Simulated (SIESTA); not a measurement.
# LaSb (Fm-3m) in SIESTA: equation of state, part 2 of 2

SIESTA 5.4.2.

**3. Single point, PBE, 32.80 Å³/atom**

File LaSb.fdf:

```
SystemName                      LaSb
SystemLabel                     LaSb
NumberOfSpecies                 2
NumberOfAtoms                   2
%block ChemicalSpeciesLabel
  1  57 La
  2  51 Sb
%endblock ChemicalSpeciesLabel

LatticeConstant                 1.0 Ang
%block LatticeVectors
     0.0000000000     3.2011432725     3.2011432725
     3.2011432725     0.0000000000     3.2011432725
     3.2011432725     3.2011432725     0.0000000000
%endblock LatticeVectors
AtomicCoordinatesFormat         Ang
%block AtomicCoordinatesAndAtomicSpecies
     0.0000000000     0.0000000000     0.0000000000  1
     3.2011432725     3.2011432725     3.2011432725  2
%endblock AtomicCoordinatesAndAtomicSpecies

%block kgrid.MonkhorstPack
    7   0   0  0.0
    0   7   0  0.0
    0   0   7  0.0
%endblock kgrid.MonkhorstPack
XC.Functional                   GGA
XC.Authors                      PBE
PAO.BasisSize                   DZP
PAO.EnergyShift                 0.003 Ry
Mesh.Cutoff                     800 Ry
OccupationFunction              FD
ElectronicTemperature           0.05 eV
MaxSCFIterations                120
SCF.MustConverge                false
SCF.Mixer.Method                Pulay
SCF.Mixer.Weight                0.25
SCF.Mixer.History               8
SCF.DM.Tolerance                5.0e-05
SCF.H.Tolerance                 1.0e-03 eV
WriteForces                     true
Charge.Mulliken                 end
%block PAO.Basis
  La 5
  n=5 0 2
    4.181 0.000
  n=6 0 2
    9.500 0.000
  n=5 1 2
    4.927 0.000
  n=6 1 1
    9.500
  n=5 2 2
    8.496 0.000
  Sb 4
  n=5 0 2
    5.984 0.000
  n=5 1 2
    7.890 0.000
  n=4 2 2
    3.483 0.000
  n=5 2 1
    7.890
%endblock PAO.Basis
```

Potentials or basis: PseudoDojo 0.4 standard (PBE files), DZP (energy shift 0.003 Ry; two zetas on semicore shells).

Run with:

```sh
$ siesta < LaSb.fdf > LaSb.out 2>&1
```

LaSb.out:

```text
Version         : 5.4.2

[... 6 lines left out ...]
 NOTE: Please see the manual for full details and compatibility measures.

reinit: Reading from standard input
reinit: Dumping input in INPUT_TMP.62045
************************** Dump of input data file ****************************
SystemName                      LaSb
SystemLabel                     LaSb
NumberOfSpecies                 2
NumberOfAtoms                   2
%block ChemicalSpeciesLabel
  1  57 La
  2  51 Sb
%endblock ChemicalSpeciesLabel
LatticeConstant                 1.0 Ang
%block LatticeVectors
     0.0000000000     3.2011432725     3.2011432725
     3.2011432725     0.0000000000     3.2011432725
     3.2011432725     3.2011432725     0.0000000000
%endblock LatticeVectors
AtomicCoordinatesFormat         Ang
%block AtomicCoordinatesAndAtomicSpecies
     0.0000000000     0.0000000000     0.0000000000  1
     3.2011432725     3.2011432725     3.2011432725  2
%endblock AtomicCoordinatesAndAtomicSpecies
%block kgrid.MonkhorstPack
    7   0   0  0.0
    0   7   0  0.0
    0   0   7  0.0
%endblock kgrid.MonkhorstPack
XC.Functional                   GGA
[... 746 lines left out ...]

siesta: Cell volume =         65.606268 Ang**3

siesta: Pressure (static):
siesta:                Solid            Molecule  Units
siesta:           0.00032737          0.00032737  Ry/Bohr**3
siesta:           0.03005738          0.03005738  eV/Ang**3
siesta:          48.15722425         48.15722425  kBar

Basis Enthalpy Calculation:
    Basis Pressure for species 1(La) :      0.2000000 GPa
    Basis Pressure for species 2(Sb) :      0.2000000 GPa

    Orbital volume contribution        =           3.557399 eV
    (Free)E + p_basis*V_orbitals       =       -3428.367713 eV
    (Free)Eharris+ p_basis*V_orbitals  =       -3428.367713 eV

mulliken: Atomic and Orbital Populations:

Species: La
Atom  Qatom  Qorb
               5s      5s      6s      6s      5py     5pz     5px     5py
               5pz     5px     6py     6pz     6px     5dxy    5dyz    5dz2
               5dxz    5dx2-y2 5dxy    5dyz    5dz2    5dxz    5dx2-y2
   1 10.218   1.872   0.043   0.110   0.162   1.889   1.889   1.889   0.064
              0.064   0.064   0.219   0.219   0.219   0.197   0.197   0.248

              0.197   0.248   0.033   0.033   0.165   0.033   0.165

Species: Sb
Atom  Qatom  Qorb
               5s      5s      5py     5pz     5px     5py     5pz     5px
               4dxy    4dyz    4dz2    4dxz    4dx2-y2 4dxy    4dyz    4dz2
               4dxz    4dx2-y2 5dxy    5dyz    5dz2    5dxz    5dx2-y2
   2 15.782   1.954  -0.086   0.986   0.986   0.986   0.186   0.186   0.186
              1.962   1.962   1.957   1.962   1.957   0.045   0.045   0.049

              0.045   0.049   0.077   0.077   0.068   0.077   0.068

mulliken: Qtot =       26.000

Mulliken Atomic Populations:
Atom #   charge [q] valence [e]  Species
     1     0.781932   10.218068  La
     2    -0.781932   15.781932  Sb
 Total     0.000000

Job completed
```

What came out:

* Free energy: -3431.9251 eV
* Pressure: 4.8 GPa
* Band gap on the k mesh: none (metal or under the smearing width)

Caveat: the basis of atomic orbitals isn't converged, which shifts pressures, moduli and gaps.

**4. Single point, PBE, 33.49 Å³/atom**

LaSb.fdf, as its differences from that of step 3:

```diff
@@ -11,5 +11,5 @@
 %block LatticeVectors
-     0.0000000000     3.2011432725     3.2011432725
-     3.2011432725     0.0000000000     3.2011432725
-     3.2011432725     3.2011432725     0.0000000000
+     0.0000000000     3.2232208203     3.2232208203
+     3.2232208203     0.0000000000     3.2232208203
+     3.2232208203     3.2232208203     0.0000000000
 %endblock LatticeVectors
@@ -18,3 +18,3 @@
      0.0000000000     0.0000000000     0.0000000000  1
-     3.2011432725     3.2011432725     3.2011432725  2
+     3.2232208203     3.2232208203     3.2232208203  2
 %endblock AtomicCoordinatesAndAtomicSpecies
```

Run with:

```sh
$ siesta LaSb.fdf > LaSb.out 2>&1
```

Hardware: 1 thread of Intel Xeon 6975P-C (Granite Rapids), shared host.

The run converged. Its results:

```yaml
Free_energy: -3431.9604 eV
Pressure: 3.5 GPa
Band_gap_on_the_k_mesh: none (metal or under the smearing width)
```

Caveat: the basis of atomic orbitals isn't converged, which shifts pressures, moduli and gaps.

**5. Single point, PBE, 34.85 Å³/atom**

LaSb.fdf, as its differences from that of step 4:

```diff
@@ -11,5 +11,5 @@
 %block LatticeVectors
-     0.0000000000     3.2232208203     3.2232208203
-     3.2232208203     0.0000000000     3.2232208203
-     3.2232208203     3.2232208203     0.0000000000
+     0.0000000000     3.2664906925     3.2664906925
+     3.2664906925     0.0000000000     3.2664906925
+     3.2664906925     3.2664906925     0.0000000000
 %endblock LatticeVectors
@@ -18,3 +18,3 @@
      0.0000000000     0.0000000000     0.0000000000  1
-     3.2232208203     3.2232208203     3.2232208203  2
+     3.2664906925     3.2664906925     3.2664906925  2
 %endblock AtomicCoordinatesAndAtomicSpecies
```

Run with:

```sh
$ siesta LaSb.fdf > LaSb.out 2>&1
```

The run converged. Its results:

```yaml
Free_energy: -3431.9972 eV
Pressure: 1.0 GPa
Band_gap_on_the_k_mesh: none (metal or under the smearing width)
```

Caveat: the basis of atomic orbitals isn't converged, which shifts pressures, moduli and gaps.

**6. Single point, PBE, 35.54 Å³/atom**

LaSb.fdf, as its differences from that of step 5:

```diff
@@ -11,5 +11,5 @@
 %block LatticeVectors
-     0.0000000000     3.2664906925     3.2664906925
-     3.2664906925     0.0000000000     3.2664906925
-     3.2664906925     3.2664906925     0.0000000000
+     0.0000000000     3.2877022654     3.2877022654
+     3.2877022654     0.0000000000     3.2877022654
+     3.2877022654     3.2877022654     0.0000000000
 %endblock LatticeVectors
@@ -18,3 +18,3 @@
      0.0000000000     0.0000000000     0.0000000000  1
-     3.2664906925     3.2664906925     3.2664906925  2
+     3.2877022654     3.2877022654     3.2877022654  2
 %endblock AtomicCoordinatesAndAtomicSpecies
```

Potentials or basis: PseudoDojo 0.4 standard (PBE files), DZP (energy shift 0.003 Ry; two zetas on semicore shells).

Run with:

```sh
$ siesta < LaSb.fdf > LaSb.out 2>&1
```

The run converged. Its results:

```yaml
Free_energy: -3432.0015 eV
Pressure: 0.0 GPa
Band_gap_on_the_k_mesh: none (metal or under the smearing width)
```

Caveat: the basis of atomic orbitals isn't converged, which shifts pressures, moduli and gaps.

**7. Single point, PBE, 36.22 Å³/atom**

LaSb.fdf, as its differences from that of step 6:

```diff
@@ -11,5 +11,5 @@
 %block LatticeVectors
-     0.0000000000     3.2877022654     3.2877022654
-     3.2877022654     0.0000000000     3.2877022654
-     3.2877022654     3.2877022654     0.0000000000
+     0.0000000000     3.3086436088     3.3086436088
+     3.3086436088     0.0000000000     3.3086436088
+     3.3086436088     3.3086436088     0.0000000000
 %endblock LatticeVectors
@@ -18,3 +18,3 @@
      0.0000000000     0.0000000000     0.0000000000  1
-     3.2877022654     3.2877022654     3.2877022654  2
+     3.3086436088     3.3086436088     3.3086436088  2
 %endblock AtomicCoordinatesAndAtomicSpecies
```

Run with:

```sh
$ siesta LaSb.fdf > LaSb.out 2>&1
```

Hardware: 1 thread of Intel Xeon 6975P-C (Granite Rapids), shared host.

Results (log left out):

```yaml
Free_energy: -3431.9974 eV
Pressure: -1.0 GPa
Band_gap_on_the_k_mesh: none (metal or under the smearing width)
```

Caveat: the basis of atomic orbitals isn't converged, which shifts pressures, moduli and gaps.

**8. Equation of state, PBE**

Potentials or basis: PseudoDojo 0.4 standard (PBE files), DZP (energy shift 0.003 Ry; two zetas on semicore shells).

No new run: the results of the series are fitted here.

Results:

```yaml
Equilibrium_volume: 35.52 Å³/atom
Bulk_modulus: 51 GPa
Pressure_derivative_of_the_bulk_modulus: "4.6 (rough: it moves with the points fitted)"
```

Energy against volume, from the lowest point:
```tsv
volume (Å³/atom)	energy (meV/atom)
32.120	61.99
32.803	38.18
33.487	20.53
34.170	8.51
34.853	2.14
35.537	0.00
36.220	2.02
```

Caveat: the basis of atomic orbitals isn't converged, which shifts pressures, moduli and gaps.
